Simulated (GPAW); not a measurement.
The system is FeCu.

```
CELL_PARAMETERS angstrom
1.43827 -1.98793 0.00000
1.43827 1.98793 0.00000
0.00000 0.00000 4.13814
ATOMIC_POSITIONS crystal
Cu 0.50000 0.50000 0.50000
Fe 0.00000 0.00000 0.00000
```

The cell comes from a database or a generator and needn't be the stable form of this composition.

Alike in all runs: program GPAW 26.7.0; functional LDA; potentials or basis the program's PAW data sets (release 1.2.1) made for this functional; cutoff 600 eV; basis pw; k mesh 9 × 9 × 5; occupations fermi-dirac, width 0.05 eV.

The same cell was started in several ways:

| start | free energy over the lowest (meV/atom) | net moment (μB) | site or absolute moments (μB) | gap |
| --- | --- | --- | --- | --- |
| collinear spin, ferromagnetic start of up to 3 μB | 0.0 | 2.40 | Cu +0.07; Fe +2.31 | none (metal or under the smearing width) |
| collinear spin, antiferromagnetic start of up to 3 μB | 0.0 | -2.40 | Cu -0.07; Fe -2.31 | none (metal or under the smearing width) |
| no spin polarisation | 231.0 | - | - | none (metal or under the smearing width) |
| collinear spin, ferrimagnetic start of up to 1.5 μB | 0.0 | -2.40 | Cu -0.07; Fe -2.31 | none (metal or under the smearing width) |

Allowing spin polarisation gains 231 meV/atom. A still lower state may exist.

Caveats: the cell is far from rest, so the order of the states can change on relaxing.

Run times: 4 timed runs behind this (LDA single point; inputs of 2 atoms) needed 31 to 61 s of wall time each, on one thread of Arm Neoverse V2. The hosts were shared, so the times are rough.
